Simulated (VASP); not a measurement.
Runs of VASP 6.6.1 on TiSe2. It takes space group P-3m1 (No. 164, trigonal). Conventional cell: a = 3.536 Å, b = 3.536 Å, c = 6.004 Å, α = 90.00°, β = 90.00°, γ = 120.00°. Se (site symmetry 3m) is surrounded by 3 Ti at 2.55 Å. Around Ti (site symmetry -3m) lie 6 Se at 2.55 Å. 

```tsv
task	potentials or basis	cell	cutoff (eV)	smearing	gap on the mesh (eV)	pressure (GPa)	relaxed volume (Å³/atom)	largest force (eV/Å)
band structure	VASP PAW PBE potentials, release 64 (Se, Ti)	as given	500	fermi-dirac 0.05 eV	-	(a)	-	0.05
relaxation of cell and atoms	VASP PAW PBE potentials, release 64 (Se_GW, Ti_sv_GW)	relaxed	680	fermi-dirac 0.05 eV	none	0.0	23.42	-
relaxation of cell and atoms	VASP PAW PBE potentials, release 64 (Se_GW, Ti_sv_GW)	relaxed	630	fermi-dirac 0.05 eV	none	0.0	23.27	-
single point	VASP PAW PBE potentials, release 64 (Se, Ti_sv)	as given	520	gaussian 0.029 eV	none	(b)	-	0.09
relaxation of cell and atoms	VASP PAW PBE potentials, release 64 (Se, Ti)	relaxed	580	fermi-dirac 0.05 eV	none	0.0	(c)	-
band structure	VASP PAW PBE potentials, release 64 (Se_GW, Ti_sv_GW)	as given	600	fermi-dirac 0.05 eV	-	1.2	-	0.08
```

Alike in all rows: level PBE; no spin polarisation; k mesh 9 × 9 × 5.

Question: Fill in the values left out.

Answer: (a) 1.0; (b) 1.5; (c) 24.15.

Caveats: this functional lacks dispersion, which binds the layers, so the pressure and a relaxed spacing across them are unreliable; the volume moved by +11 % from the deposited cell, more than functionals usually miss (some runs).

A k mesh can miss the band edges, and the runs leave out spin-orbit coupling on Se.

A gap of «none» marks a metal or a gap under the smearing width.

The runs don't all hold the same shells in valence.

Wall time of the runs with 3 atoms in the input: PBE band structure (2 runs), 78 s to 3.1 min each; PBE single point, 2.3 min; PBE cell relaxation (3 runs), 9.2 to 15 min each. They ran on one MPI rank of Intel Xeon Platinum 8375C (Ice Lake). Launch command: `mpirun -np 1 vasp_std > vasp.out`. The times give a sense of scale, and aren't a controlled comparison. The hosts were shared, so the times are rough.
